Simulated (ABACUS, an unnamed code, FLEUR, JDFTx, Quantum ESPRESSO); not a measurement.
## Programs and potentials compared: the bulk modulus of 10 crystals

The same calculation (PBEsol, Γ-centred k mesh with a spacing near 0.25 Å⁻¹, Fermi-Dirac smearing of 0.05 eV, no spin-orbit coupling) was run on each cell with:

- A: JDFTx, PseudoDojo-SR-PBEsol-0.4.1-standard with smoothed tails, cutoffs 925 to 1388 eV
- B: unnamed-code LAPW, all-electron LAPW, scalar-relativistic
- C: FLEUR, all-electron
- D: Quantum ESPRESSO, GBRV 1.5 PBEsol, cutoffs 612 to 925 eV
- E: ABACUS, PseudoDojo NC SR 0.4.1 PBEsol standard, cutoffs 925 to 1401 eV

Moduli come from Birch-Murnaghan fits over scaled cells with fixed shape and fractions, which off cubic symmetry can lie above the relaxed values. Not every cell is the stable form of its formula. Spin polarisation and spin-orbit coupling are off unless named. Started with parallel moments: Co.

```csv
crystal,A (GPa),B (GPa),C (GPa),D (GPa),E (GPa)
SrCl2 (Fm-3m),38.13,38.11,38.00,38.08,38.13
CdSe (F-43m),52.01,52.10,51.92,52.07,52.13
"SbAs (R3m, 2 atoms)",65.94,65.95,65.93,66.21,65.97
MgS (Fm-3m),78.07,78.13,78.10,78.15,77.85
"SnO (P4/nmm, 4 atoms)",94.56,94.84,94.72,94.72,94.57
"MoSi2 (I4/mmm, 3 atoms)",222.23,222.35,222.41,222.83,222.22
"Co (P6_3/mmc, 2 atoms)",232.85,233.80,234.10,236.05,232.97
"WSi2 (I4/mmm, 3 atoms)",234.73,234.30,234.42,235.67,234.73
WC (Fm-3m),389.37,388.80,388.74,390.86,389.28
C (Fd-3m),449.00,450.26,450.36,448.55,449.00
```

Against the mean of the all-electron results, the mean absolute deviation is A 0.16, D 0.33, E 0.21 %. The largest single deviation is +0.90 %, for Co in D. The figures use the values as printed. The all-electron reference has errors of its own basis, so a deviation may be partly its. Meshes of this size aren't converged for metals, which the comparison doesn't need. The functional is the same throughout, so these differences measure potentials, basis sets and numerical settings.

Wall time of the runs with 2 to 4 atoms in the input, where recorded: PBEsol equation of state in the unnamed code (10 runs), 31 s to 4.8 min each on 1 to 2 threads. They ran on various AMD EPYC, Arm Neoverse and Intel Xeon processors. The hosts were shared with other jobs. The unnamed code was a development build. Quantum ESPRESSO was version 7.5.
